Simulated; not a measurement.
Input and command of a calculation (plane waves; scalar-relativistic PAW potentials unless the input names others):

```yaml
crystal:
  lattice:
    - [-5.401942276, -5.401942276, 5.401942276]
    - [5.401942276, -5.401942276, -5.401942276]
    - [5.401942276, 5.401942276, 5.401942276]
  atoms:
    - { symbol: Tl, position: [0.2505372739, 0.7512173354, 0.7507085781] }
    - { symbol: Si, position: [-0.0037710256, 0.7510216946, 0.0014153422] }
    - { symbol: Si, position: [0.5012326156, 0.4969301774, 0.7505385571] }
    - { symbol: Si, position: [0.250318091, 0.4969102798, 0.0014111969] }
    - { symbol: Si, position: [-0.0005700276, 0.5001094641, 0.2455857416] }
    - { symbol: Si, position: [0.7503941664, 0.751091972, 0.2505878426] }
    - { symbol: Si, position: [0.5012550873, 0.7510300724, 0.4964517884] }
    - { symbol: Si, position: [-0.0037784472, 0.0018743374, 0.7505373932] }
    - { symbol: Si, position: [0.7503898626, 0.251077231, 0.7506041465] }
    - { symbol: Si, position: [0.504396061, 0.256061002, 0.0045956581] }
    - { symbol: Si, position: [0.250421147, 0.2510878424, 0.2505956242] }
    - { symbol: Si, position: [-0.0005669324, 0.2460579117, 0.4996316305] }
    - { symbol: Si, position: [0.7453790892, 0.5000761741, 0.4995983979] }
    - { symbol: Si, position: [0.7553529984, 0.00512442, 0.0046371009] }
    - { symbol: Si, position: [0.5043903622, 0.0050785613, 0.2555639104] }
    - { symbol: Si, position: [0.2503237836, 0.0018891607, 0.4964289856] }
    - { symbol: Si, position: [0.2503432872, 0.7510091325, 0.483285525] }
    - { symbol: Si, position: [-0.0169043022, 0.7509740191, 0.7505014661] }
    - { symbol: Si, position: [0.496984705, 0.4996990502, 0.4992177893] }
    - { symbol: Si, position: [0.2503368578, 0.4837972842, 0.7505320948] }
    - { symbol: Si, position: [-0.0009948095, 0.4996990149, -0.0028339842] }
    - { symbol: Si, position: [0.7482532559, 0.7510225476, 0.0019173197] }
    - { symbol: Si, position: [0.5017084837, 0.7509837036, 0.2484420645] }
    - { symbol: Si, position: [-0.000991693, -0.0023608596, 0.4992220587] }
    - { symbol: Si, position: [0.7523956857, 0.2530566115, 0.5039995204] }
    - { symbol: Si, position: [0.5017034983, 0.2489262253, 0.7504971561] }
    - { symbol: Si, position: [0.2502970447, 0.2489236865, 0.0018995064] }
    - { symbol: Si, position: [0.0038268677, 0.2530921003, 0.2526154075] }
    - { symbol: Si, position: [0.7523920192, 0.5044901586, 0.2525787899] }
    - { symbol: Si, position: [0.7482630871, 0.0024157347, 0.7505451225] }
    - { symbol: Si, position: [0.517763126, 0.0184915085, 0.0180004218] }
    - { symbol: Si, position: [0.2503045063, 0.0024007715, 0.2484531971] }
  host:
    lattice:
      - [0.0, 2.700971138, 2.700971138]
      - [2.700971138, 0.0, 2.700971138]
      - [2.700971138, 2.700971138, 0.0]
    atoms:
      - { symbol: Si, position: [0.75, 0.75, 0.75] }
      - { symbol: Si, position: [0.5, 0.5, 0.5] }
total_charge: -1
basis:
  ecutwfc: "30 meV"
  xc_grid: 2
kpoints:
  mp_grid: { grid: [3, 3, 3], shift: [0.0, 0.0, 0.0] }
hamiltonian:
  xc: lda
scf:
  occupations: { method: gaussian, width: 0.02 }
  max_iter: 100
output:
  forces: true
  eigenvalues: true
```

```bash
dft run input.yaml --threads 4 --pin off --max-ram 8192MiB --backend cpu --events-out ev --progress --plain --runs-dir out
```

Question: What is wrong with this input?

Answer: The program refuses it, because of a cutoff in the wrong unit (basis.ecutwfc: 420 → "30 meV"). With the sound run's settings it is accepted.

Abridged log:
```
Error: inconsistent input (basis.ecutwfc, kpoints): the smallest per-k basis holds n_pw = 0 plane waves (k-point 1, counted from 0 among those solved) but the deck needs at least 70 band(s) per channel, and no run solves more bands than the smallest per-k basis has plane waves; raise basis.ecutwfc until the smallest per-k basis, which caps the automatic band count, holds at least 70 plane waves
```

Cost: 1 run of about 0.0068 core-minutes, on Intel Xeon Processor @ 2.10GHz (Emerald Rapids) (shared hosts).